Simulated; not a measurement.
# TiO2: band edges up the ladder, part 2 of 2

The task, for TiO2: read the levels at named points of the zone under several functionals.

DFT PBEsol, scalar-relativistic, plane waves, PAW. Earlier steps stand in the parts before. Steps at another level of theory say so in their titles or inputs.

## 4. Band edges over the whole zone

Input file input.yaml:

```yaml
crystal:
  lattice:
    - [4.5912174568, 0.0, 0.0]
    - [0.0, 4.5912174568, 0.0]
    - [0.0, 0.0, 2.9390359389]
  atoms:
    - { symbol: Ti, position: [0.0, 0.0, 0.0] }
    - { symbol: Ti, position: [0.5, 0.5, 0.5] }
    - { symbol: O, position: [0.3044396943, 0.3044396943, 0.0] }
    - { symbol: O, position: [0.1955603057, 0.8044396943, 0.5] }
    - { symbol: O, position: [0.6955603057, 0.6955603057, 0.0] }
    - { symbol: O, position: [0.8044396943, 0.1955603057, 0.5] }
basis:
  ecutwfc: 420
kpoints:
  mp_grid: { grid: [6, 6, 10] }
  band_path: { path: [VBM, CBM], npoints: 2 }
hamiltonian:
  xc: pbesol
scf:
  occupations: { method: gaussian, width: 0.02 }
output:
  forces: true
  stress: true
  eigenvalues: true
```

Command:

```console
> dft run input.yaml --threads 2 --pin off --max-ram 5120MiB --backend cpu --events-out ev --progress --plain --runs-dir out
```

Output, shortened:

```text
Warning: RAYON_NUM_THREADS=2 ignored (pool sized by the plan → 2); use --threads N
[...]
Pseudopotentials: kind: paw
Pseudopotential: Ti, paw, valence charge 12, recommended cutoff 420 eV (normal), Ti.paw
Pseudopotential: O, paw, valence charge 6, recommended cutoff 420 eV (normal), O.paw
Functional definition: PBEsol
[...]
Crystal: 6 atoms, lattice volume = 61.953 Å³
Basis set: ecut = 420 eV, 1185 PW (Γ), exchange–correlation on 64×64×40 points (8 copies of the dense FFT grid, shifted against one another)
Bands: 30, of which v1, the nominal top of the filled ones, is band 24 counted from 1 (23 counted from 0)
Symmetry: 16 space group operations
Space group: P42/mnm (ITA 136), of the structure as read, at distance tolerance 4.0e-5 Å
k-points: 60 of 360
[...]
SCF iter   1: F=—  HF=-7199.650195 eV  |F-HF|=—  |Δ(HF+E_count)|=         —  Δρ=1.96e-2  dr2=2.00e-1  ethr=1.77e-3  ⟨swp⟩=5.8  Hψ=7411  notcnv=0
[...]
NSCF: frozen V_eff on 40 k-points
NSCF: frozen V_eff on 23 k-points
NSCF: frozen V_eff on 17 k-points
NSCF: frozen V_eff on 10 k-points
NSCF: frozen V_eff on 5 k-points
NSCF: frozen V_eff on 5 k-points
NSCF: frozen V_eff on 5 k-points
NSCF: frozen V_eff on 3 k-points
SCF converged after 7 iterations
Free energy (F): -7199.607315 eV
[...]
E sigma→0 (E₀):  -7199.607315 eV
Fermi energy:    10.052235 eV
[...]
--- Forces (eV/Å), atoms counted from 1 ---
  atom   1  Ti     0.00000000    -0.00000000     0.00000000
  atom   2  Ti     0.00000000     0.00000000     0.00000000
  atom   3  O     -0.00009264    -0.00009264     0.00000000
  atom   4  O      0.00009264    -0.00009264     0.00000000
  atom   5  O      0.00009264     0.00009264     0.00000000
  atom   6  O     -0.00009264     0.00009264     0.00000000
[...]
--- Stress (GPa, compression-positive) ---
       -0.000907       0.000000       0.000000
        0.000000      -0.000907       0.000000
        0.000000       0.000000      -0.007042
  P = ⅓ Tr σ = -0.0030 GPa (-0.030 kbar)
--- Band table (eV; the first three rows and the last of 60) ---
[...]
```

Run time: 24 s. Hardware: 2 threads of Intel Xeon at 2.50GHz (Skylake/Cascade Lake), shared host; peak memory 0.4 GiB.

## 5. The run at PBEsol

Changes to input.yaml since step 4:

```diff
@@ -16,3 +16,11 @@
   mp_grid: { grid: [6, 6, 10] }
-  band_path: { path: [VBM, CBM], npoints: 2 }
+  band_path:
+    path:
+      - [0.0, 0.0, 0.0]
+      - [0.0, 0.5, 0.0]
+      - [0.5, 0.5, 0.0]
+      - [0.0, 0.0, 0.5]
+      - [0.0, 0.5, 0.5]
+      - [0.5, 0.5, 0.5]
+    npoints: 1
 hamiltonian:
@@ -21,2 +29,3 @@
   occupations: { method: gaussian, width: 0.02 }
+  n_extra_bands: 6
 output:
@@ -25 +34,5 @@
   eigenvalues: true
+  write_density: true
+  write_potential: true
+  elf: true
+  volumetric_format: npy
```

Command:

```console
> dft run input.yaml --threads 2 --pin off --max-ram 5120MiB --backend cpu --events-out ev --progress --plain --runs-dir out
```

Output:

```text
Warning: RAYON_NUM_THREADS=2 ignored (pool sized by the plan → 2); use --threads N
scf.n_extra_bands = 6 over 24 filled bands (N_el = 48.0): the run solves 30 bands
[... 7 set-up lines as earlier in the session ...]
Crystal: 6 atoms, lattice volume = 61.953 Å³
Basis set: ecut = 420 eV, 1185 PW (Γ), exchange–correlation on 64×64×40 points (8 copies of the dense FFT grid, shifted against one another)
Bands: 30, of which v1, the nominal top of the filled ones, is band 24 counted from 1 (23 counted from 0)
[... 2 set-up lines as earlier in the session ...]
k-points: 60 of 360
[... 10 set-up lines as earlier in the session ...]
SCF iter   1: F=—  HF=-7199.650195 eV  |F-HF|=—  |Δ(HF+E_count)|=         —  Δρ=1.96e-2  dr2=2.00e-1  ethr=1.77e-3  ⟨swp⟩=5.8  Hψ=7411  notcnv=0
preconditioner: auto → Resta (q_TF=auto, 2.615 Å⁻¹)  ε∞=9.1  [insulator: Δε(μ)=1.682 eV  Ē_g=9.370 eV  σ=0.020 eV  W_gap=1.00  n_scr=18 (ndim 8)  ℏωp=26.7 eV  f_vac=0.017  D(μ)=0.00/eV (n_scr^D=0)  ε∞_Penn≈9.1]
SCF iter   2: F=—  HF=-7199.616072 eV  |F-HF|=—  |Δ(HF+E_count)|=   3.41e-2  Δρ=9.02e-3  dr2=4.55e-2  ethr=4.18e-4  ⟨swp⟩=2.0  Hψ=3192  notcnv=0  defer=92
SCF iter   3: F=—  HF=-7199.608031 eV  |F-HF|=—  |Δ(HF+E_count)|=   8.04e-3  Δρ=2.62e-3  dr2=3.44e-3  ethr=9.48e-5  ⟨swp⟩=2.0  Hψ=2687  notcnv=0  defer=92
SCF iter   4: F=—  HF=-7199.607413 eV  |F-HF|=—  |Δ(HF+E_count)|=   6.18e-4  Δρ=6.55e-4  dr2=1.93e-4  ethr=7.16e-6  ⟨swp⟩=2.0  Hψ=3295  notcnv=0  defer=92
SCF iter   5: F=—  HF=-7199.607454 eV  |F-HF|=—  |Δ(HF+E_count)|=   4.09e-5  Δρ=1.17e-4  dr2=9.47e-6  ethr=4.02e-7  ⟨swp⟩=2.8  Hψ=2732  notcnv=0  defer=92
SCF iter   6: F=—  HF=-7199.607314 eV  |F-HF|=—  |Δ(HF+E_count)|=   1.40e-4  Δρ=4.59e-5  dr2=1.10e-6  ethr=1.97e-8  ⟨swp⟩=2.0  Hψ=3077  notcnv=0  defer=92
SCF iter   7: F=-7199.607315 eV  HF=-7199.607315 eV  |F-HF|=1.76e-8  |Δ(HF+E_count)|=   1.53e-7  Δρ=6.78e-6  dr2=3.21e-8  ethr=2.08e-10  ⟨swp⟩=10.0  Hψ=12264  notcnv=0
SCF 1 converged in 7 iterations: F = -7199.607315 eV  dr2 = 3.21e-8
NSCF: frozen V_eff on 6 k-points
SCF converged after 7 iterations
Free energy (F): -7199.607315 eV
Harris-Foulkes:  -7199.607315 eV  (|F-HF|=1.76e-8)
Internal energy: -7199.607315 eV  (E = F + TS)
E sigma→0 (E₀):  -7199.607315 eV
Fermi energy:    10.052235 eV
--- Per-component energies (eV) ---
  E_band       = -388.992475
  E_kinetic    = 1244.334415
  E_local      = -3071.323164  (includes V_loc(G=0)·N_el)
  E_nonlocal   = 200.169544
  E_hartree    = 1166.302744
  E_xc         = -487.100092
  E_vxc        = -620.062261  (∫ρ·V_xc dr)
  E_paw        = -2648.709122  (= ΣΔE_a)
  E_vpaw       = -474.729094  (= ΣTr[D̂ρ^β])
  E_aug_tail   = 0.010014  (compensation charges beyond the density's cutoff)
  E_ewald      = -3603.711574
  E_core_change = 0.419920  (= ΣΔE_core)
  E_smearing   = -0.000000  (= −TS)
  E_closure    = 0.000000  (closes the sum)
  Σ components = -7199.607315   (vs F -7199.607315, Δ=0.00e0)
--- Forces (eV/Å), atoms counted from 1 ---
  atom   1  Ti     0.00000000    -0.00000000     0.00000000
  atom   2  Ti     0.00000000     0.00000000     0.00000000
  atom   3  O     -0.00009263    -0.00009263     0.00000000
  atom   4  O      0.00009263    -0.00009263     0.00000000
  atom   5  O      0.00009263     0.00009263     0.00000000
  atom   6  O     -0.00009263     0.00009263     0.00000000
  max |Σ_I F_I| component: 3.69e-18 eV/Å
--- Stress (GPa, compression-positive) ---
       -0.000916       0.000000       0.000000
        0.000000      -0.000916       0.000000
        0.000000       0.000000      -0.007053
  P = ⅓ Tr σ = -0.0030 GPa (-0.030 kbar)
--- Band table (eV; the first three rows and the last of 60) ---
  k-point 0: bands = ["-47.4423", "-47.4241", "-23.8872", "-23.8872", "-23.7114", "-23.7114", "-23.6687", "-23.6322", "-9.0586", "-7.8506", "-7.0778", "-7.0778", "3.2538", "3.6909", "4.0723", "5.2747", "5.2747", "6.5137", "6.5137", "7.1579", "8.4392", "8.6667", "8.6667", "9.1178", "10.9867", "11.2657", "11.5628", "11.6589", "11.6589", "13.6183"]
  k-point 1: bands = ["-47.4376", "-47.4202", "-23.8751", "-23.8751", "-23.7163", "-23.7091", "-23.7091", "-23.6823", "-8.9481", "-7.7861", "-7.1306", "-7.1306", "3.4055", "3.8065", "4.1904", "5.1369", "5.1369", "6.7418", "6.7418", "6.8363", "7.9980", "8.4593", "8.4593", "9.0723", "11.2547", "11.3753", "11.4891", "11.7903", "11.7903", "13.7112"]
  k-point 2: bands = ["-47.4250", "-47.4102", "-23.8422", "-23.8422", "-23.8389", "-23.8115", "-23.7037", "-23.7037", "-8.6466", "-7.6267", "-7.2685", "-7.2685", "3.8187", "4.1121", "4.5389", "4.9695", "4.9695", "6.1242", "7.0930", "7.1472", "7.1472", "7.9340", "7.9340", "8.8623", "11.3722", "11.5859", "11.7526", "12.1100", "12.1100", "13.4671"]
  k-point 59: bands = ["-47.3877", "-47.3877", "-24.1417", "-24.1417", "-23.7367", "-23.7367", "-23.7120", "-23.7120", "-7.7221", "-7.7221", "-7.3996", "-7.3996", "4.2955", "4.2955", "4.4862", "4.4862", "5.5572", "5.5572", "6.3430", "6.3430", "7.8111", "7.8111", "8.4429", "8.4429", "11.7395", "11.7395", "12.3564", "12.3564", "12.4247", "12.4247"]
```

Wall time 13 s (2 threads of Intel Xeon at 2.50GHz (Skylake/Cascade Lake), shared host); peak memory 0.41 GiB.

Levels at named points, in eV from the top of the last band filled by count:

```tsv
point	band 22	band 23	band 24	band 25	band 26	band 27
Γ	-0.45	-0.45	0.00	1.87	2.15	2.45
X	-1.63	-0.76	-0.76	2.55	2.55	3.07
M	-1.28	-1.08	-1.08	1.90	1.90	2.56
Z	-2.42	-1.44	-1.44	3.01	3.01	3.26
R	-2.08	-1.05	-1.05	1.91	1.91	3.28
A	-1.31	-0.67	-0.67	2.62	2.62	3.24
```

## 6. The run at r2SCAN

Changes to input.yaml since step 5:

```diff
@@ -13,3 +13,3 @@
 basis:
-  ecutwfc: 420
+  ecutwfc: 500
 kpoints:
@@ -26,3 +26,3 @@
 hamiltonian:
-  xc: pbesol
+  xc: r2scan
 scf:
@@ -34,5 +34 @@
   eigenvalues: true
-  write_density: true
-  write_potential: true
-  elf: true
-  volumetric_format: npy
```

Command:

```console
> dft run input.yaml --threads 2 --pin off --max-ram 5120MiB --backend cpu --events-out ev --progress --plain --runs-dir out
```

Output:

```text
Warning: RAYON_NUM_THREADS=2 ignored (pool sized by the plan → 2); use --threads N
scf.n_extra_bands = 6 over 24 filled bands (N_el = 48.0): the run solves 30 bands
[... 2 set-up lines as earlier in the session ...]
Pseudopotential: Ti, paw, valence charge 12, recommended cutoff 500 eV (meta_gga), Ti.paw
Pseudopotential: O, paw, valence charge 6, recommended cutoff 500 eV (meta_gga), O.paw
Functional definition: r2SCAN
  parameter k0 = 0.174
  parameter k1 = 0.065
  parameter a1 = 4.9479
  exchange = r2scan_x(k0 = k0, k1 = k1, a1 = a1)
  correlation = r2scan_c
Crystal: 6 atoms, lattice volume = 61.953 Å³
Basis set: ecut = 500 eV, 1559 PW (Γ), exchange–correlation on 144×144×96 points (64 copies of the dense FFT grid, shifted against one another)
Bands: 30, of which v1, the nominal top of the filled ones, is band 24 counted from 1 (23 counted from 0)
[... 2 set-up lines as earlier in the session ...]
k-points: 60 of 360
[... 3 set-up lines as earlier in the session ...]
PAW frozen core: Ti, regenerated for the run's functional (the file was generated under x = pbe(κ = 0.804, μ = 0.2195149727645171), c = pbe(β = 0.06672455060314922))
PAW frozen core: O, regenerated for the run's functional (the file was generated under x = pbe(κ = 0.804, μ = 0.2195149727645171), c = pbe(β = 0.06672455060314922))
PAW one-centre angular grid: Ti, 590 points (default); XC on 160 Gauss nodes
PAW one-centre angular grid: O, 302 points (default); XC on 160 Gauss nodes
[... 2 set-up lines as earlier in the session ...]
Functional: x = r2scan, c = r2scan; τ floored in thin density (d = 2e-4 eV/Å³)
SCF iter   1: F=—  HF=-7292.554660 eV  |F-HF|=—  |Δ(HF+E_count)|=         —  Δρ=2.73e-2  dr2=5.36e-1  dr2_τ=3.90e-1  ethr=1.77e-3  ⟨swp⟩=5.9  Hψ=7431  notcnv=0
preconditioner: auto → Resta (q_TF=auto, 2.615 Å⁻¹)  ε∞=7.3  [insulator: Δε(μ)=2.748 eV  Ē_g=10.616 eV  σ=0.020 eV  W_gap=1.00  n_scr=18 (ndim 8)  ℏωp=26.7 eV  f_vac=0.016  D(μ)=0.00/eV (n_scr^D=0)  ε∞_Penn≈7.3]
SCF iter   2: F=—  HF=-7292.579453 eV  |F-HF|=—  |Δ(HF+E_count)|=   2.48e-2  Δρ=1.19e-2  dr2=4.14e-2  dr2_τ=2.71e-2  ethr=1.12e-3  ⟨swp⟩=3.0  Hψ=3956  notcnv=0  defer=91
SCF iter   3: F=—  HF=-7292.574495 eV  |F-HF|=—  |Δ(HF+E_count)|=   4.96e-3  Δρ=4.02e-3  dr2=5.92e-3  dr2_τ=5.31e-4  ethr=8.62e-5  ⟨swp⟩=2.0  Hψ=2938  notcnv=0  defer=91
SCF iter   4: F=—  HF=-7292.574315 eV  |F-HF|=—  |Δ(HF+E_count)|=   1.80e-4  Δρ=1.15e-3  dr2=4.09e-4  dr2_τ=1.02e-4  ethr=1.23e-5  ⟨swp⟩=2.0  Hψ=2688  notcnv=0  defer=91
SCF iter   5: F=—  HF=-7292.574383 eV  |F-HF|=—  |Δ(HF+E_count)|=   6.74e-5  Δρ=1.81e-4  dr2=2.33e-5  dr2_τ=1.43e-6  ethr=8.53e-7  ⟨swp⟩=2.1  Hψ=2766  notcnv=0  defer=91
SCF iter   6: F=—  HF=-7292.574386 eV  |F-HF|=—  |Δ(HF+E_count)|=   3.32e-6  Δρ=4.62e-5  dr2=1.83e-6  dr2_τ=8.96e-8  ethr=4.84e-8  ⟨swp⟩=2.0  Hψ=3161  notcnv=0  defer=91
SCF iter   7: F=—  HF=-7292.574386 eV  |F-HF|=—  |Δ(HF+E_count)|=   6.09e-8  Δρ=1.96e-5  dr2=2.76e-7  dr2_τ=1.39e-8  ethr=3.80e-9  ⟨swp⟩=2.2  Hψ=2542  notcnv=0  defer=91
SCF iter   8: F=-7292.574386 eV  HF=-7292.574386 eV  |F-HF|=1.92e-9  |Δ(HF+E_count)|=   2.11e-8  Δρ=2.41e-6  dr2=4.05e-9  dr2_τ=7.21e-11  ethr=2.08e-10  ⟨swp⟩=8.6  Hψ=6744  notcnv=0
SCF 1 converged in 8 iterations: F = -7292.574386 eV  dr2 = 4.05e-9
NSCF: frozen V_eff on 6 k-points
SCF converged after 8 iterations
Free energy (F): -7292.574386 eV
Harris-Foulkes:  -7292.574386 eV  (|F-HF|=1.92e-9)
Internal energy: -7292.574386 eV  (E = F + TS)
E sigma→0 (E₀):  -7292.574386 eV
Fermi energy:    10.026457 eV
--- Per-component energies (eV) ---
  E_band       = -435.936834
  E_kinetic    = 1252.398659
  E_local      = -3069.451381  (includes V_loc(G=0)·N_el)
  E_nonlocal   = 191.856504
  E_hartree    = 1167.721511
  E_xc         = -483.227644
  E_vxc        = -693.663753  (∫ρ·V_xc dr)
  E_paw        = -2747.530577  (= ΣΔE_a)
  E_vpaw       = -498.112713  (= ΣTr[D̂ρ^β])
  E_aug_tail   = 0.004795  (compensation charges beyond the density's cutoff)
  E_vtau       = 45.587972  (kinetic-family band-sum trace: ∫τ·v_τ [+ j·A + Jᵃ·Aᵃ] dr)
  E_ewald      = -3603.711574
  E_core_change = -0.634678  (= ΣΔE_core)
  E_smearing   = -0.000000  (= −TS)
  E_closure    = -0.000000  (closes the sum)
  Σ components = -7292.574386   (vs F -7292.574386, Δ=0.00e0)
--- Forces (eV/Å), atoms counted from 1 ---
  atom   1  Ti     0.00000000    -0.00000000     0.00000000
  atom   2  Ti     0.00000000     0.00000000     0.00000000
  atom   3  O     -0.01157653    -0.01157653     0.00000000
  atom   4  O      0.01157653    -0.01157653     0.00000000
  atom   5  O      0.01157653     0.01157653     0.00000000
  atom   6  O     -0.01157653     0.01157653     0.00000000
  max |Σ_I F_I| component: 3.47e-18 eV/Å
--- Stress (GPa, compression-positive) ---
        1.468449       0.000000       0.000000
        0.000000       1.468449       0.000000
        0.000000       0.000000       3.057255
  P = ⅓ Tr σ = 1.9981 GPa (19.981 kbar)
--- Band table (eV; the first three rows and the last of 60) ---
  k-point 0: bands = ["-50.2124", "-50.1943", "-25.4738", "-25.4738", "-25.2901", "-25.2901", "-25.2389", "-25.2025", "-10.3686", "-9.2103", "-8.4362", "-8.4362", "3.0110", "3.3815", "3.8579", "4.9498", "4.9498", "6.2550", "6.2550", "6.8724", "8.1772", "8.4261", "8.4261", "8.9070", "11.1459", "11.4635", "11.7096", "11.8102", "11.8102", "13.6926"]
  k-point 1: bands = ["-50.2078", "-50.1906", "-25.4611", "-25.4611", "-25.2880", "-25.2880", "-25.2860", "-25.2521", "-10.2595", "-9.1463", "-8.4899", "-8.4899", "3.1610", "3.4958", "3.9775", "4.8221", "4.8221", "6.4796", "6.4796", "6.5593", "7.7518", "8.2280", "8.2280", "8.8561", "11.4037", "11.5617", "11.6410", "11.9333", "11.9333", "13.8302"]
  k-point 2: bands = ["-50.1956", "-50.1809", "-25.4269", "-25.4269", "-25.4075", "-25.3802", "-25.2829", "-25.2829", "-9.9626", "-8.9880", "-8.6299", "-8.6299", "3.5683", "3.7971", "4.3301", "4.6715", "4.6715", "5.8557", "6.8560", "6.8856", "6.8856", "7.7126", "7.7126", "8.6389", "11.5296", "11.7552", "11.9034", "12.2413", "12.2413", "13.5854"]
  k-point 59: bands = ["-50.1595", "-50.1595", "-25.7076", "-25.7076", "-25.3179", "-25.3179", "-25.2916", "-25.2916", "-9.0831", "-9.0831", "-8.7566", "-8.7566", "4.0760", "4.0760", "4.2278", "4.2278", "5.2491", "5.2491", "6.0438", "6.0438", "7.5846", "7.5846", "8.2011", "8.2011", "11.8837", "11.8837", "12.5133", "12.5133", "12.5902", "12.5902"]
```

It took 24 s on 2 threads of Intel Xeon at 2.50GHz (Skylake/Cascade Lake), shared host; peak memory 0.56 GiB.

Levels at named points, in eV from the top of the last band filled by count:

```tsv
point	band 22	band 23	band 24	band 25	band 26	band 27
Γ	-0.48	-0.48	0.00	2.24	2.56	2.80
X	-1.67	-0.77	-0.77	2.93	2.93	3.43
M	-1.35	-1.12	-1.12	2.28	2.28	2.92
Z	-2.41	-1.48	-1.48	3.34	3.34	3.64
R	-2.08	-1.09	-1.09	2.30	2.30	3.66
A	-1.32	-0.71	-0.71	2.98	2.98	3.61
```

## 7. The ladder

```tsv
level	k mesh	gap (eV)	least direct gap (eV)	top at	bottom at	CPU time (s)
PBEsol	6×6×10	1.87	1.87	Γ	Γ	17
r2SCAN	6×6×10	2.24	2.24	Γ	Γ	35
```

Gaps are by band count over the mesh and the named points; a gap of 0 means that the bands overlap or touch.

## 8. Results

The summary covers parts 1 to 2. Changes of volume or cell count from the first structure of part 1.

| quantity | value |
| --- | --- |
| relaxed cell | a = 4.591 Å, b = 4.591 Å, c = 2.939 Å, α = 90.00°, β = 90.00°, γ = 90.00° |
| space group (0.01 Å) | P4_2/mnm (No. 136) |
| volume | 10.33 Å³/atom |
| formation energy (elements from runs with the same settings, not shown) | -3.11 eV/atom |
| gap, PBEsol | 1.87 eV, direct |
| gap, r2SCAN | 2.24 eV, direct |

**Reading.** The cell shrank by 0.7 % in volume on relaxing. The shape changed too: the edges of the input's cell moved by +0.3, +0.3, -1.3 %. Measured lattice constant a of TiO2: 4.592 Å (300 K; powder; quoted in “Phonon quarticity induced by changes in phonon-tracked hybridization during lattice expansion and its stabilization of rutile TiO2”, 2015, arxiv:1502.04667). This calculation gives 4.591 Å (0.0 %). 3 values of this kind are on record in papers (4.592 to 4.594 Å); this one was drawn at random among those near their median. A measured lattice constant c of TiO2 is 2.958 Å (300 K; powder; quoted in “Phonon quarticity induced by changes in phonon-tracked hybridization during lattice expansion and its stabilization of rutile TiO2”, 2015, arxiv:1502.04667); the calculated 2.939 Å misses it by -0.6 %. 2 values of this kind are on record in papers (2.958 to 2.959 Å); this one was drawn at random among those near their median. That is the cell relaxed with PBEsol, without thermal expansion or zero-point motion. The gap runs from 1.87 eV (PBEsol) to 2.24 eV (r2SCAN). Against the measured gap of TiO2, 3.03 eV (direct; 1.6 K; quoted in “Shallow Valence Band of Rutile GeO2 and P-type Doping”, 2020, arxiv:2011.08928), the calculated 2.24 eV is off by -0.79 eV. 3 values of this kind are on record in papers (3.02 to 3.05 eV); this one was drawn at random among those near their median. That is r2SCAN, the nearest rung, at the geometry relaxed with PBEsol, without temperature or excitons.

These are semilocal Kohn-Sham gaps, which aren't the measured quantity. Such gaps usually fall short of the measured ones.
